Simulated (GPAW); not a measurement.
Wanted: an ASE script for a GPAW 26.7.0 run.

```yaml
Task: relaxation of cell and atoms
Functional: PBEsol
Potentials_or_basis: PAW data sets generated in the run's folder for this functional
Cutoff: 600 eV
Basis: pw
k_mesh: 4 × 4 × 4
Occupations: fermi-dirac, width 0.05 eV
Spin: no spin polarisation
Target_pressure: 30 GPa
Maxiter: 150
Optimizer: BFGS
Fmax: 0.02 eV/Å
Max_steps: 60
Target_pressure: 30 GPa
Convergence: density=1e-05 forces=0.0001
```

Crystal: Ti3Pt.

```
CELL_PARAMETERS angstrom
5.03000 0.00000 0.00000
0.00000 5.03000 0.00000
0.00000 0.00000 5.03000
ATOMIC_POSITIONS crystal
Pt 0.50000 0.50000 0.50000
Pt 0.00000 0.00000 0.00000
Ti 0.00000 0.50000 0.25000
Ti 0.00000 0.50000 0.75000
Ti 0.50000 0.25000 0.00000
Ti 0.75000 0.00000 0.50000
Ti 0.50000 0.75000 0.00000
Ti 0.25000 0.00000 0.50000
```

The input as run:

run.py

```python
from ase import Atoms
from ase.filters import FrechetCellFilter
from ase.io import write
from ase.optimize import BFGS
from ase.units import GPa
from gpaw import GPAW, PW, setup_paths

setup_paths.insert(0, '.')

atoms = Atoms(['Pt', 'Pt', 'Ti', 'Ti', 'Ti', 'Ti', 'Ti', 'Ti'],
              cell=[[5.03, 0.0, 0.0],
                    [0.0, 5.03, 0.0],
                    [0.0, 0.0, 5.03]],
              scaled_positions=[[0.5, 0.5, 0.5],
                                [0.0, 0.0, 0.0],
                                [0.0, 0.5, 0.25],
                                [0.0, 0.5, 0.75],
                                [0.5, 0.25, 0.0],
                                [0.75, 0.0, 0.5],
                                [0.5, 0.75, 0.0],
                                [0.25, 0.0, 0.5]],
              pbc=True)

calc = GPAW(mode=PW(600),
            xc='PBEsol',
            kpts={'size': (4, 4, 4), 'gamma': True},
            occupations={'name': 'fermi-dirac', 'width': 0.05},
            nbands=89,
            convergence={'density': 1e-05, 'forces': 0.0001},
            maxiter=150,
            txt='gpaw.txt')
atoms.calc = calc
opt = BFGS(FrechetCellFilter(atoms, scalar_pressure=30 * GPa), trajectory='relax.traj', logfile='-')
done = opt.run(fmax=0.02, steps=60)
calc.write('gs.gpw')
write('result.traj', atoms)
print('Converged:', done)
print('Cell:', atoms.cell.cellpar().round(4))
print('Volume:', round(atoms.get_volume(), 4))
print(atoms.get_scaled_positions().round(5))
```

Potentials or basis: PAW data sets generated in the run's folder for this functional, pw.

The run is started by

```sh
$ gpaw-setup -f PBEsol Pt Ti
$ OMP_NUM_THREADS=1 python run.py
```

Results of the run:

```
Relaxed volume                                         : 13.54 Å³/atom
Relaxed cell                                           : a = 4.767 Å, b = 4.767 Å, c = 4.767 Å, α = 90.00°, β = 90.00°, γ = 90.00°
Space group after relaxing (to 0.05 Å)                 : Pm-3n (No. 223)
Energy change on relaxing (the enthalpy is what falls) : +161.6 meV/atom
Ionic steps                                            : 5
Pressure after relaxing                                : 29.9 GPa
Band gap on the k mesh                                 : none (metal or under the smearing width)
```

Caveat: the real-space grid changes only in steps as the cell moves.

Wall time 9.1 min on 1 thread of Arm Neoverse V1, on a shared host, peak memory 0.42 GiB.
